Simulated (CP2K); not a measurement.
# NiHg (P4/mmm) in CP2K: reference runs, part 2 of 2

CP2K 2026.2. The steps go on from the part before.

## (3) Single point, PBE, collinear spin, ferromagnetic start (atoms moved at random, drawn with an rms of 0.05 Å)

nihg_scf.inp

```
&GLOBAL
  PROJECT nihg_scf
  RUN_TYPE ENERGY_FORCE
  PRINT_LEVEL LOW
&END GLOBAL
&FORCE_EVAL
  METHOD QS
  STRESS_TENSOR ANALYTICAL
  &DFT
    BASIS_SET_FILE_NAME BASIS_MOLOPT_UZH
    POTENTIAL_FILE_NAME POTENTIAL_UZH
    UKS T
    MULTIPLICITY 3
    &MGRID
      CUTOFF 650
      REL_CUTOFF 60
      NGRIDS 4
    &END MGRID
    &QS
      METHOD GPW
      EPS_DEFAULT 1.0E-10
    &END QS
    &KPOINTS
      SCHEME MONKHORST-PACK 9 9 9
      GAMMA_CENTERED T
      SYMMETRY T
      SYMMETRY_BACKEND SPGLIB
    &END KPOINTS
    &SCF
      SCF_GUESS ATOMIC
      EPS_SCF 1.0E-6
      MAX_SCF 150
      ADDED_MOS 13 15
      CHOLESKY OFF
      EPS_EIGVAL 1.0E-7
      &DIAGONALIZATION ON
        ALGORITHM STANDARD
      &END DIAGONALIZATION
      &MIXING ON
        METHOD BROYDEN_MIXING
        ALPHA 0.2
        BETA 1.5
        NBUFFER 10
      &END MIXING
      &SMEAR ON
        METHOD FERMI_DIRAC
        ELECTRONIC_TEMPERATURE [K] 580.226
      &END SMEAR
    &END SCF
    &XC
      &XC_FUNCTIONAL PBE
      &END XC_FUNCTIONAL
    &END XC
    &PRINT
      &KPOINTS ON
      &END KPOINTS
      &MULLIKEN ON
      &END MULLIKEN
      &MO ON
        ENERGIES T
        OCCUPATION_NUMBERS T
        &EACH
          QS_SCF 0
        &END EACH
        ADD_LAST NUMERIC
      &END MO
      &LOWDIN ON
      &END LOWDIN
      &HIRSHFELD ON
        SHAPE_FUNCTION DENSITY
      &END HIRSHFELD
    &END PRINT
  &END DFT
  &SUBSYS
    &CELL
      A 2.9839906166 0.0000000000 0.0000000000
      B 0.0000000000 2.9839906166 0.0000000000
      C 0.0000000000 0.0000000000 3.1400000000
      PERIODIC XYZ
    &END CELL
    &COORD
      Hg  0.0163015407 -0.0052577915 0.0658552200
      Ni  1.5127489630 1.4616093319 1.5870439200
    &END COORD
    &KIND Hg
      BASIS_SET TZVP-MOLOPT-PBE-GTH-q12
      POTENTIAL GTH-PBE-q12
    &END KIND
    &KIND Ni
      BASIS_SET TZVP-MOLOPT-PBE-GTH-q18
      POTENTIAL GTH-PBE-q18
      MAGNETIZATION 1.0
    &END KIND
    &PRINT
      &ATOMIC_COORDINATES ON
      &END ATOMIC_COORDINATES
      &CELL ON
      &END CELL
    &END PRINT
  &END SUBSYS
  &PRINT
    &FORCES ON
    &END FORCES
    &STRESS_TENSOR ON
    &END STRESS_TENSOR
  &END PRINT
&END FORCE_EVAL
```

Potentials or basis: POTENTIAL_UZH Hg GTH-PBE-q12, Ni GTH-PBE-q18; TZVP-MOLOPT-PBE-GTH basis.

On the command line:

```
OMP_NUM_THREADS=1 cp2k.psmp -i nihg_scf.inp -o nihg_scf.out
```

nihg_scf.out:

```text

 CP2K| version string:                                       CP2K version 2026.2
 CP2K| Input file name                                              nihg_scf.inp

 GLOBAL| Force Environment number                                              1
 GLOBAL| Basis set file name                                    BASIS_MOLOPT_UZH
 GLOBAL| Potential file name                                       POTENTIAL_UZH
 GLOBAL| MM Potential file name                                     MM_POTENTIAL
 GLOBAL| Coordinate file name                                      __STD_INPUT__
 GLOBAL| Method name                                                        CP2K
 GLOBAL| Project name                                                   nihg_scf
 GLOBAL| Run type                                                   ENERGY_FORCE
 GLOBAL| FFT library                                                       FFTW3
[... 5 lines left out ...]
 GLOBAL| Global print level                                                  LOW
 GLOBAL| Total number of message passing processes                             1
 GLOBAL| Number of threads for this process                                    1
 GLOBAL| CPU model name                                                  UNKNOWN

[... 718 lines left out ...]

 #  Atom  Element  Kind  Atomic population (alpha,beta) Net charge  Spin moment
       1     Hg       1         5.693816     5.693816     0.612369     0.000000
       2     Ni       2         9.306184     9.306184    -0.612369     0.000000
 # Total charge and spin       15.000000    15.000000     0.000000     0.000000

 ENERGY| Total FORCE_EVAL ( QS ) energy [hartree]           -210.881504307333870

 FORCES| Atomic forces [hartree/bohr]
 FORCES|   Atom     x               y               z               |f|
 FORCES|      1  6.92309281E-04 -3.89167327E-03 -8.46230173E-03   9.33996593E-03
 FORCES|      2 -1.70625645E-03  4.21335763E-03  9.51035755E-03   1.05409010E-02
 FORCES| Sum    -1.01394717E-03  3.21684353E-04  1.04805582E-03
 FORCES| Total atomic force                                       1.49331534E-03

 STRESS| Analytical stress tensor [bar]
 STRESS|                        x                   y                   z
 STRESS|      x        2.16113312998E+05  -1.67906596211E+02  -3.68440886626E+02
 STRESS|      y       -1.67906596211E+02   2.16134339691E+05   2.17902715231E+03
 STRESS|      z       -3.68440886626E+02   2.17902715231E+03   1.97876217407E+05
 STRESS| 1/3 Trace                                             2.10041290032E+05
 STRESS| Determinant                                           9.24164001077E+15

 STRESS| Eigenvectors and eigenvalues of the analytical stress tensor [bar]
 STRESS|                        1                   2                   3
 STRESS| Eigenvalues   1.97613279448E+05   2.16005555768E+05   2.16505034880E+05
 STRESS|      x           0.018717408093      0.878071669214     -0.478162945404
 STRESS|      y          -0.116657578764      0.476898169502      0.871182613028
 STRESS|      z           0.992995804599      0.039475050974      0.111360012569
```

It took 14 min on 1 thread of Arm Neoverse V1, shared host; peak memory 0.77 GiB.

What came out:

* Free energy: -5738.3776 eV
* Pressure: 21.0 GPa
* Largest force: 0.542 eV/Å
* Net moment: 0.00 μB per cell
* Absolute moment: 0.00 μB per cell
* Mulliken charges: Hg -0.14; Ni +0.14 e
* Hirshfeld charges: Hg +0.25; Ni -0.25 e

Forces in eV/Å, atoms in the order of the input:
```
Hg   0.036 -0.200 -0.435
Ni  -0.088  0.217  0.489
```

Caveat: Mulliken charges move with the basis; the basis of atomic orbitals isn't converged, which shifts pressures, moduli and gaps. Spin-orbit coupling is left out, which matters for the levels of Hg.
